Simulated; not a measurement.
**CuNi: magnetism under pressure and tension**

Aim: scale the cell of CuNi and follow its moments, with and without spin polarisation. Methods of the runs shown: LAPW and crystal datasets. Companion runs by PAW are cited. Its runs: free moments (LAPW); volume scaled by 0.74 (LAPW); volume scaled by 0.74, no spin polarisation (LAPW); volume scaled by 0.86 (LAPW and crystal datasets); volume scaled by 0.86, no spin polarisation (LAPW); volume scaled by 0.96 (LAPW); volume scaled by 0.96, no spin polarisation (LAPW); volume scaled by 1.04 (LAPW and crystal datasets); volume scaled by 1.1 (LAPW).

Method: DFT PBE, with the methods named in each step.

### Step 1. The starting structure

Symmetry: R-3m, No. 166, trigonal system. The conventional cell has a = 2.478 Å, b = 2.478 Å, c = 12.215 Å, α = 90.00°, β = 90.00°, γ = 120.00°. Around Cu (site symmetry -3m) lie 6 Cu at 2.48 Å and 6 Ni at 2.49 Å. Ni (site symmetry -3m) has 6 Ni at 2.48 Å and 6 Cu at 2.49 Å as nearest neighbours.

Coordinates:

```xyz
2
Lattice="1.2390 0.7153 4.0715 -1.2390 0.7153 4.0715 0.0000 -1.4307 4.0715" Properties=species:S:1:pos:R:3 pbc="T T T"
Cu    0.0000    0.0000    0.0000
Ni    0.0000    0.0000    6.1073
```

Atoms are numbered in the order of the input: Cu1, Ni2.

### Step 2. Free moments, LAPW

input.yaml

```yaml
crystal:
  lattice:
    - [1.2389857026, 0.7153287289, 4.0715166638]
    - [-1.2389857026, 0.7153287289, 4.0715166638]
    - [0.0, -1.4306574578, 4.0715166638]
  atoms:
    - { symbol: Cu, position: [0.0, 0.0, 0.0], spin: 0.7 }
    - { symbol: Ni, position: [0.5, 0.5, 0.5], spin: 1.5 }
magnetization:
  spin_polarized: true
kpoints:
  mp_grid: { grid: [15, 15, 15] }
scf:
  occupations: { method: fermi_dirac, width: 0.05 }
  lower_state_search: "off"
hamiltonian:
  xc: pbe
  pseudopotentials: { kind: all_electron, lapw: { basis_error: 0.001 } }
output:
  forces: true
  stress: true
  eigenvalues: false
  populations: true
```

Launch:

```
$ dft run input.yaml --threads 1 --pin off --max-ram 3072MiB --backend cpu --events-out ev --progress --plain --runs-dir out
```

The program printed (excerpt; [...] marks lines left out):

```text
settings of this run that can trade accuracy for cost: output.eigenvalues: false. Do not mix this run's numbers with those of runs without the same settings; the input reference describes each key
Cu: projections on atomic orbitals take those of the free atom 1s2 2s2 2p6 3s2 3p6 3d10 4s1, of charge +0.00 (hamiltonian.pseudopotentials.projection_atoms)
Ni: projections on atomic orbitals take those of the free atom 1s2 2s2 2p6 3s2 3p6 3d8 4s2, of charge +0.00 (hamiltonian.pseudopotentials.projection_atoms)
LAPW: plane waves up to 9.119 Å⁻¹, error target 1.0e-3 eV per atom; small_component_spin mean_spin; Ni in spheres of 1.239 Å, 18 of its electrons in bands, Dirac shells []; Cu in spheres of 1.239 Å, 19 of its electrons in bands, Dirac shells []
[...]
Pseudopotentials: kind: all_electron
Pseudopotential: Cu, LAPW, valence charge 19, Koelling and Harmon's equation, gaussian nucleus
Pseudopotential: Ni, LAPW, valence charge 18, Koelling and Harmon's equation, gaussian nucleus
Functional definition: PBE
[...]
Crystal: 2 atoms, lattice volume = 21.651 Å³
Basis set: ecut = 316.80852714239876 eV, 275 PW (Γ), FFT grids on a1−a3, a2−a3, a3, exchange–correlation at level 2
Bands: 24, of which v1, the nominal top of the filled ones, is band 19 counted from 1 (18 counted from 0)
Symmetry: 12 space group operations
Space group: R-3m (ITA 166), of the structure as read, at distance tolerance 2.8e-5 Å
[...]
spin-set hold released at iteration 9 (site moments contracting): the magnetisation degrees of freedom join the quasi-Newton model from the next iteration; the mixer history was flushed
[...]
SCF iter  23: F=-86417.101537 eV  HF=-86417.101537 eV  |F-HF|=5.82e-11  |Δ(HF+E_count)|=   1.47e-8  Δρ=2.22e-7 (↑2.22e-7 ↓1.29e-7)  dr2=4.31e-12  dr2_m=5.77e-12  M=0.150 μB ∫|m|=0.183 μB  ethr=3.93e-12  ⟨swp⟩=3.0  Hψ=51872  notcnv=0
[...]
SCF converged after 23 iterations
Magnetization: 0.1497 μB (18.5748 up, 18.4252 down)
Absolute magnetization: 0.1828 μB (∫|ρ↑−ρ↓|)
Spin contamination: 0.0035 ħ² per cell (⟨S²⟩ above its minimum at these occupations)
Per-site moments (μB) at R_I (Å): [(-0.004974091930325386, 1.238985684121902), (0.16201384666380747, 1.238985684121902)]
Free energy (F): -86417.101537 eV
[...]
E sigma→0 (E₀):  -86417.094480 eV
Entropy (-TS):   -0.014114 eV (-7.057 meV/atom)
Fermi energy:    18.218815 eV
[...]
--- Forces (eV/Å), atoms counted from 1 ---
  atom   1  Cu     0.00000000     0.00000000     0.00000000
  atom   2  Ni     0.00000000    -0.00000000     0.00000000
[...]
--- Stress (GPa, compression-positive) ---
        8.456574       0.000000       0.000000
        0.000000       8.456574       0.000000
        0.000000       0.000000       8.691231
  P = ⅓ Tr σ = 8.5348 GPa (85.348 kbar)
--- Löwdin populations: 2 sites ---
  site symbol       q [e]    m [muB]
     0     Cu     28.7605     0.0005
     1     Ni     27.8589     0.1595
  spilling = 0.006679 (of n_electrons = 57.000000)
settings of this run that can trade accuracy for cost: output.eigenvalues: false. Do not mix this run's numbers with those of runs without the same settings; the input reference describes each key
```

Wall time 5.1 min (1 thread of Arm Neoverse V1, shared host); peak memory 1.5 GiB.

Read from it: total moment 0.15 μB; site moments Cu1 0.00, Ni2 0.16 μB; pressure 8.53 GPa.

### Step 3. Volume scaled by 0.74, LAPW

Changes to input.yaml since step 2:

```diff
@@ -2,5 +2,5 @@
   lattice:
-    - [1.2389857026, 0.7153287289, 4.0715166638]
-    - [-1.2389857026, 0.7153287289, 4.0715166638]
-    - [0.0, -1.4306574578, 4.0715166638]
+    - [1.1206677342, 0.647017818, 3.6827037992]
+    - [-1.1206677342, 0.647017818, 3.6827037992]
+    - [0.0, -1.294035636, 3.6827037992]
   atoms:
```

Launch:

```
$ dft run input.yaml --threads 1 --pin off --max-ram 3072MiB --backend cpu --events-out ev --progress --plain --runs-dir out
```

The program printed (excerpt; [...] marks lines left out):

```text
settings of this run that can trade accuracy for cost: output.eigenvalues: false. Do not mix this run's numbers with those of runs without the same settings; the input reference describes each key
Cu: projections on atomic orbitals take those of the free atom 1s2 2s2 2p6 3s2 3p6 3d10 4s1, of charge +0.00 (hamiltonian.pseudopotentials.projection_atoms)
Ni: projections on atomic orbitals take those of the free atom 1s2 2s2 2p6 3s2 3p6 3d8 4s2, of charge +0.00 (hamiltonian.pseudopotentials.projection_atoms)
LAPW: plane waves up to 10.244 Å⁻¹, error target 1.0e-3 eV per atom; small_component_spin mean_spin; Ni in spheres of 1.121 Å, 18 of its electrons in bands, Dirac shells []; Cu in spheres of 1.121 Å, 19 of its electrons in bands, Dirac shells []
[...]
[... 4 set-up lines as earlier in the session ...]
[...]
WARN: the starting moments were not kept: the SCF closed with an absolute magnetisation of 5.5e-6 μB, where they sum to 2.2 μB in size (2 sites). That is at most 0.1 of that sum. Measured as dr2_m measures the in/out step, that magnetisation stands 6.9e-12 eV from none, at or under the [...]
Magnetization: -0.0000 μB (18.5000 up, 18.5000 down)
Absolute magnetization: 0.0000 μB (∫|ρ↑−ρ↓|)
Spin contamination: 0.0000 ħ² per cell (⟨S²⟩ above its minimum at these occupations)
Per-site moments (μB) at R_I (Å): [(2.021788212402953e-7, 1.1206677174899213), (-4.284527856057707e-6, 1.1206677174899216)]
Free energy (F): -86415.089033 eV
[...]
E sigma→0 (E₀):  -86415.084170 eV
Entropy (-TS):   -0.009725 eV (-4.862 meV/atom)
Fermi energy:    26.407697 eV
[...]
--- Forces (eV/Å), atoms counted from 1 ---
  atom   1  Cu     0.00000000     0.00000000     0.00000000
  atom   2  Ni     0.00000000     0.00000000     0.00000000
[...]
--- Stress (GPa, compression-positive) ---
      138.192987       0.000000      -0.000000
        0.000000     138.192987       0.000000
       -0.000000       0.000000     138.170785
  P = ⅓ Tr σ = 138.1856 GPa (1381.856 kbar)
--- Löwdin populations: 2 sites ---
  site symbol       q [e]    m [muB]
     0     Cu     28.7241     0.0000
     1     Ni     27.8990    -0.0000
  spilling = 0.006612 (of n_electrons = 57.000000)
settings of this run that can trade accuracy for cost: output.eigenvalues: false. Do not mix this run's numbers with those of runs without the same settings; the input reference describes each key
```

Run time: 4.9 min. Hardware: 1 thread of Arm Neoverse V1, shared host; peak memory 1.5 GiB.

Result: total moment 0.00 μB; site moments Cu1 0.00, Ni2 0.00 μB; pressure 138.19 GPa.

### Step 4. Volume scaled by 0.74, no spin polarisation, LAPW

Changes to input.yaml since step 3:

```diff
@@ -6,6 +6,4 @@
   atoms:
-    - { symbol: Cu, position: [0.0, 0.0, 0.0], spin: 0.7 }
-    - { symbol: Ni, position: [0.5, 0.5, 0.5], spin: 1.5 }
-magnetization:
-  spin_polarized: true
+    - { symbol: Cu, position: [0.0, 0.0, 0.0] }
+    - { symbol: Ni, position: [0.5, 0.5, 0.5] }
 kpoints:
@@ -22,2 +20 @@
   eigenvalues: false
-  populations: true
```

Launch:

```
$ dft run input.yaml --threads 1 --pin off --max-ram 3072MiB --backend cpu --events-out ev --progress --plain --runs-dir out
```

The program printed (excerpt; [...] marks lines left out):

```text
settings of this run that can trade accuracy for cost: output.eigenvalues: false. Do not mix this run's numbers with those of runs without the same settings; the input reference describes each key
LAPW: plane waves up to 10.244 Å⁻¹, error target 1.0e-3 eV per atom; small_component_spin mean_spin; Ni in spheres of 1.121 Å, 18 of its electrons in bands, Dirac shells []; Cu in spheres of 1.121 Å, 19 of its electrons in bands, Dirac shells []
[...]
[... 4 set-up lines as earlier in the session ...]
[...]
Crystal: 2 atoms, lattice volume = 16.022 Å³
Basis set: ecut = 399.82198646200993 eV, 295 PW (Γ), FFT grids on a1−a3, a2−a3, a3, exchange–correlation at level 2
[...]
the basis was enlarged: its passes take 605.3 KiB over the memory plan, 1 of 1 planned eigensolver slots
[...]
SCF iter  11: F=-86415.089036 eV  HF=-86415.089036 eV  |F-HF|=2.62e-10  |Δ(HF+E_count)|=   1.04e-7  Δρ=1.06e-6  dr2=3.90e-10  ethr=2.12e-10  ⟨swp⟩=2.0  Hψ=22299  notcnv=0
[...]
SCF converged after 11 iterations
Free energy (F): -86415.089036 eV
[...]
E sigma→0 (E₀):  -86415.084173 eV
Entropy (-TS):   -0.009725 eV (-4.862 meV/atom)
Fermi energy:    26.407703 eV
[...]
--- Forces (eV/Å), atoms counted from 1 ---
  atom   1  Cu     0.00000000     0.00000000     0.00000000
  atom   2  Ni     0.00000000     0.00000000     0.00000000
[...]
--- Stress (GPa, compression-positive) ---
      138.192928       0.000000       0.000000
        0.000000     138.192928       0.000000
        0.000000       0.000000     138.170840
  P = ⅓ Tr σ = 138.1856 GPa (1381.856 kbar)
settings of this run that can trade accuracy for cost: output.eigenvalues: false. Do not mix this run's numbers with those of runs without the same settings; the input reference describes each key
```

It took 82 s on 1 thread of Arm Neoverse V1, shared host; peak memory 1 GiB.

Read from it: pressure 138.19 GPa.

### Step 5. Volume scaled by 0.86, LAPW

input.yaml

```yaml
crystal:
  lattice:
    - [1.1782364263, 0.6802551179, 3.8718842627]
    - [-1.1782364263, 0.6802551179, 3.8718842627]
    - [0.0, -1.3605102358, 3.8718842627]
  atoms:
    - { symbol: Cu, position: [0.0, 0.0, 0.0], spin: 0.7 }
    - { symbol: Ni, position: [0.5, 0.5, 0.5], spin: 1.5 }
magnetization:
  spin_polarized: true
kpoints:
  mp_grid: { grid: [15, 15, 15] }
scf:
  occupations: { method: fermi_dirac, width: 0.05 }
  lower_state_search: "off"
hamiltonian:
  xc: pbe
  pseudopotentials: { kind: all_electron, lapw: { basis_error: 0.001 } }
output:
  forces: true
  stress: true
  eigenvalues: false
  populations: true
```

Launch:

```
$ dft run input.yaml --threads 1 --pin off --max-ram 3072MiB --backend cpu --events-out ev --progress --plain --runs-dir out
```

The program printed (excerpt; [...] marks lines left out):

```text
settings of this run that can trade accuracy for cost: output.eigenvalues: false. Do not mix this run's numbers with those of runs without the same settings; the input reference describes each key
Cu: projections on atomic orbitals take those of the free atom 1s2 2s2 2p6 3s2 3p6 3d10 4s1, of charge +0.00 (hamiltonian.pseudopotentials.projection_atoms)
Ni: projections on atomic orbitals take those of the free atom 1s2 2s2 2p6 3s2 3p6 3d8 4s2, of charge +0.00 (hamiltonian.pseudopotentials.projection_atoms)
LAPW: plane waves up to 9.668 Å⁻¹, error target 1.0e-3 eV per atom; small_component_spin mean_spin; Ni in spheres of 1.178 Å, 18 of its electrons in bands, Dirac shells []; Cu in spheres of 1.178 Å, 19 of its electrons in bands, Dirac shells []
[...]
[... 4 set-up lines as earlier in the session ...]
[...]
WARN: the starting moments were not kept: the SCF closed with an absolute magnetisation of 1.2e-5 μB, where they sum to 2.2 μB in size (2 sites). That is at most 0.1 of that sum. Measured as dr2_m measures the in/out step, that magnetisation stands 3.2e-11 eV from none, at or under the [...]
Magnetization: -0.0000 μB (18.5000 up, 18.5000 down)
Absolute magnetization: 0.0000 μB (∫|ρ↑−ρ↓|)
Spin contamination: 0.0000 ħ² per cell (⟨S²⟩ above its minimum at these occupations)
Per-site moments (μB) at R_I (Å): [(3.798276502209319e-7, 1.1782364087486832), (-9.996131899114857e-6, 1.1782364087486832)]
Free energy (F): -86416.566384 eV
[...]
E sigma→0 (E₀):  -86416.560369 eV
Entropy (-TS):   -0.012029 eV (-6.015 meV/atom)
Fermi energy:    22.006268 eV
[...]
--- Forces (eV/Å), atoms counted from 1 ---
  atom   1  Cu    -0.00000000    -0.00000000    -0.00000000
  atom   2  Ni     0.00000000    -0.00000000    -0.00000000
[...]
--- Stress (GPa, compression-positive) ---
       54.073554      -0.000000      -0.000000
       -0.000000      54.073554      -0.000000
       -0.000000      -0.000000      54.403424
  P = ⅓ Tr σ = 54.1835 GPa (541.835 kbar)
--- Löwdin populations: 2 sites ---
  site symbol       q [e]    m [muB]
     0     Cu     28.7416     0.0000
     1     Ni     27.8758    -0.0000
  spilling = 0.006711 (of n_electrons = 57.000000)
settings of this run that can trade accuracy for cost: output.eigenvalues: false. Do not mix this run's numbers with those of runs without the same settings; the input reference describes each key
```

Wall time 5.5 min (1 thread of Arm Neoverse V1, shared host); peak memory 1.5 GiB.

Result: total moment 0.00 μB; site moments Cu1 0.00, Ni2 0.00 μB; pressure 54.18 GPa.

### Step 6. Volume scaled by 0.86, crystal datasets

Changes to input.yaml since step 5:

```diff
@@ -17,3 +17,3 @@
   xc: pbe
-  pseudopotentials: { kind: all_electron, lapw: { basis_error: 0.001 } }
+  pseudopotentials: { kind: all_electron, datasets: crystal }
 output:
@@ -22,2 +22 @@
   eigenvalues: false
-  populations: true
```

Launch:

```
$ dft run input.yaml --threads 1 --pin off --max-ram 3072MiB --backend cpu --events-out ev --progress --plain --runs-dir out
```

The program printed (excerpt; [...] marks lines left out):

```text
settings of this run that can trade accuracy for cost: output.eigenvalues: false. Do not mix this run's numbers with those of runs without the same settings; the input reference describes each key
[...]
[... 1 set-up line as earlier in the session ...]
Pseudopotential: Cu, paw, valence charge 19, recommended cutoff 380 eV (normal), Koelling and Harmon's equation, gaussian nucleus
Pseudopotential: Ni, paw, valence charge 18, recommended cutoff 380 eV (normal), Koelling and Harmon's equation, gaussian nucleus
[... 1 set-up line as earlier in the session ...]
[...]
Crystal: 2 atoms, lattice volume = 18.620 Å³
Basis set: ecut = 380 eV, 325 PW (Γ), FFT grids on a1−a3, a2−a3, a3, exchange–correlation on 36×36×60 points (8 copies of the dense FFT grid, shifted against one another)
Bands: 24, of which v1, the nominal top of the filled ones, is band 19 counted from 1 (18 counted from 0)
[... 1 set-up line as earlier in the session ...]
Space group: R-3m (ITA 166), of the structure as read, at distance tolerance 2.7e-5 Å
[...]
WARN: the starting moments were not kept: the SCF closed with an absolute magnetisation of 4.5e-5 μB, where they sum to 2.2 μB in size (2 sites). That is at most 0.1 of that sum. Measured as dr2_m measures the in/out step, that magnetisation stands 7.0e-10 eV from none, at or under the [...]
By the cutoff:   a pressure is off by up to 0.008 GPa (1.2 times the spheres' own share and the shells' term, over an atom's volume, and 0.004 GPa: a bound that held against runs at twice the plane waves)
Past the cutoffs: a stress includes 0.0021 GPa for waves and charges beyond them, in addition to the slope of what the spheres take
In the spheres:  the bands' charges fall short by 3.2e-7 e at most (sound up to 1e-3)
Fermi energy:    22.006271 eV
[...]
  The terms above E_closure are by the made datasets' own strengths, without shells solved beside the bands.
--- Forces (eV/Å), atoms counted from 1 ---
  atom   1  Cu     0.00000000    -0.00000000     0.00000000
  atom   2  Ni    -0.00000000     0.00000000     0.00000000
[...]
--- Stress (GPa, compression-positive) ---
       54.074604      -0.000000      -0.000000
       -0.000000      54.074604       0.000000
       -0.000000       0.000000      54.403329
  P = ⅓ Tr σ = 54.1842 GPa (541.842 kbar)
settings of this run that can trade accuracy for cost: output.eigenvalues: false. Do not mix this run's numbers with those of runs without the same settings; the input reference describes each key
```

Run time: 2.9 min. Hardware: 1 thread of Arm Neoverse V1, shared host; peak memory 1.3 GiB.

Read from it: total moment 0.00 μB; site moments Cu1 0.00, Ni2 0.00 μB; pressure 54.18 GPa.

### Step 7. Volume scaled by 0.86, no spin polarisation, LAPW

input.yaml

```yaml
crystal:
  lattice:
    - [1.1782364263, 0.6802551179, 3.8718842627]
    - [-1.1782364263, 0.6802551179, 3.8718842627]
    - [0.0, -1.3605102358, 3.8718842627]
  atoms:
    - { symbol: Cu, position: [0.0, 0.0, 0.0] }
    - { symbol: Ni, position: [0.5, 0.5, 0.5] }
kpoints:
  mp_grid: { grid: [15, 15, 15] }
scf:
  occupations: { method: fermi_dirac, width: 0.05 }
  lower_state_search: "off"
hamiltonian:
  xc: pbe
  pseudopotentials: { kind: all_electron, lapw: { basis_error: 0.001 } }
output:
  forces: true
  stress: true
  eigenvalues: false
```

Launch:

```
$ dft run input.yaml --threads 1 --pin off --max-ram 3072MiB --backend cpu --events-out ev --progress --plain --runs-dir out
```

The program printed (excerpt; [...] marks lines left out):

```text
settings of this run that can trade accuracy for cost: output.eigenvalues: false. Do not mix this run's numbers with those of runs without the same settings; the input reference describes each key
LAPW: plane waves up to 9.668 Å⁻¹, error target 1.0e-3 eV per atom; small_component_spin mean_spin; Ni in spheres of 1.178 Å, 18 of its electrons in bands, Dirac shells []; Cu in spheres of 1.178 Å, 19 of its electrons in bands, Dirac shells []
[...]
[... 4 set-up lines as earlier in the session ...]
[...]
Crystal: 2 atoms, lattice volume = 18.620 Å³
Basis set: ecut = 356.14468187867635 eV, 275 PW (Γ), FFT grids on a1−a3, a2−a3, a3, exchange–correlation at level 2
[...]
the basis was enlarged: its passes take 652.1 KiB over the memory plan, 1 of 1 planned eigensolver slots
[...]
SCF iter  11: F=-86416.566386 eV  HF=-86416.566386 eV  |F-HF|=6.69e-9  |Δ(HF+E_count)|=   1.19e-7  Δρ=2.14e-6  dr2=2.13e-9  ethr=3.23e-10  ⟨swp⟩=2.0  Hψ=22322  notcnv=0
[...]
SCF converged after 11 iterations
Free energy (F): -86416.566386 eV
[...]
E sigma→0 (E₀):  -86416.560371 eV
Entropy (-TS):   -0.012029 eV (-6.015 meV/atom)
Fermi energy:    22.006305 eV
[...]
--- Forces (eV/Å), atoms counted from 1 ---
  atom   1  Cu     0.00000000     0.00000000    -0.00000000
  atom   2  Ni     0.00000000     0.00000000    -0.00000000
[...]
--- Stress (GPa, compression-positive) ---
       54.073638      -0.000000      -0.000000
       -0.000000      54.073638       0.000000
       -0.000000       0.000000      54.403867
  P = ⅓ Tr σ = 54.1837 GPa (541.837 kbar)
settings of this run that can trade accuracy for cost: output.eigenvalues: false. Do not mix this run's numbers with those of runs without the same settings; the input reference describes each key
```

It took 87 s on 1 thread of Arm Neoverse V1, shared host; peak memory 1 GiB.

Result: pressure 54.18 GPa.

(Part 1 of 2 ends here.)
